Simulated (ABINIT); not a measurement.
A calculation with ABINIT 10.8.3 (patched build) of TaS2 (native input, structure from a POSCAR):

The input run.abi:

```
# Pseudopotentials
pp_dirpath "./"
pseudos "Ta.GGA_PBE-JTH.xml, S.GGA_PBE-JTH.xml"

# Structure
structure "poscar:POSCAR"
natom 3

# Plane-wave basis
ecut 20.0
pawecutdg 40.0

# k points
kptopt 1
ngkpt 9 9 9
nshiftk 1
shiftk 0.0 0.0 0.0

# Exchange and correlation
ixc 11

# Bands and occupations
nband 17
occopt 3
tsmear 0.00183747

# SCF cycle
nstep 100
tolvrs 1.0e-9

# Output
iomode 3
prtwf 0
prteig 0
prtebands 0
enunit 1
prtden 1
prtvha 1
prtvclmb 1
prtpot 1
```

POSCAR

```
TaS2
1.0
    1.6688130158      0.9634896439      6.3284135830
   -1.6688130158      0.9634896439      6.3284135830
    0.0000000000     -1.9269792878      6.3284135830
Ta S
1 2
Direct
    0.1667489900      0.1667489900      0.1667489900  Ta
    0.4184459300      0.4184459300      0.4184459300  S
    0.5818050800      0.5818050800      0.5818050800  S
```

Potentials or basis: JTH PAW PBE v2.0.

The run is started by

```bash
$ abinit run.abi > log 2>&1
```

Measurements of this composition are mostly on another form, of space group No. 194.

**Question.** Write the same calculation in another form: ASE script, Cartesian positions.

**Answer.** As run:

File run.py:

```python
import json, os
import numpy as np
from ase.units import GPa
from ase.calculators.abinit import Abinit, AbinitProfile
from ase.io import read

atoms = read('TaS2.xyz')

profile = AbinitProfile(command='abinit', pp_paths=[os.path.abspath('pseudos')])
params = dict(
    pps='pawxml', xc='PBE',
    ecut=544.2277,
    pawecutdg=1088.4554,
    kptopt=1,
    ngkpt=[9, 9, 9],
    nshiftk=1,
    shiftk=[0.0, 0.0, 0.0],
    ixc=11,
    nband=17,
    occopt=3,
    tsmear=0.05,
    nstep=100,
    tolvrs=1e-09,
    prtwf=0,
    prtden=0,
)

atoms.calc = Abinit(profile=profile, directory='run', **params)
energy = atoms.get_potential_energy()
forces = atoms.get_forces()
stress = atoms.get_stress()
print(f'energy {energy:.6f} eV')
print('forces (eV/A)')
print(np.round(forces, 5))
print('stress (GPa, Voigt, tension positive)', np.round(stress / GPa, 4))
json.dump(dict(energy=energy, forces=forces.tolist(), stress=stress.tolist(), cell=atoms.cell.tolist(), frac=atoms.get_scaled_positions(wrap=False).tolist()), open('results.json', 'w'))
```

File TaS2.xyz:

```xyz
3
Lattice="1.6688130158 0.9634896439 6.3284135830 -1.6688130158 0.9634896439 6.3284135830 0.0000000000 -1.9269792878 6.3284135830" Properties=species:S:1:pos:R:3 pbc="T T T"
Ta     0.0000000000      0.0000000000      3.1657697198
S      0.0000000000      0.0000000000      7.9442967215
S      0.0000000000      0.0000000000     11.0457095128
```

Potentials or basis: JTH PAW PBE v2.0.

The run is started by

```sh
$ python run.py
```

Both were run:

|  | native input, structure from a POSCAR | ASE script, Cartesian positions |
| --- | --- | --- |
| Pressure | 1.3 GPa | 1.3 GPa |
| Largest force | 0.185 eV/Å | 0.185 eV/Å |
| Band gap on the k mesh | none (metal or under the smearing width) | none (metal or under the smearing width) |
| Valence electrons inside the program's atomic spheres | Ta 10.55; S 3.61 | Ta 10.55; S 3.61 |

Keys that steer only the numerical path or the files written may differ.

Run times: of two timed runs behind this (PBE single point; inputs of 3 atoms), the shorter needed 5.5 min of wall time and the longer 5.6 min, on one thread of Arm Neoverse V1. The hosts were shared, so the times are rough.
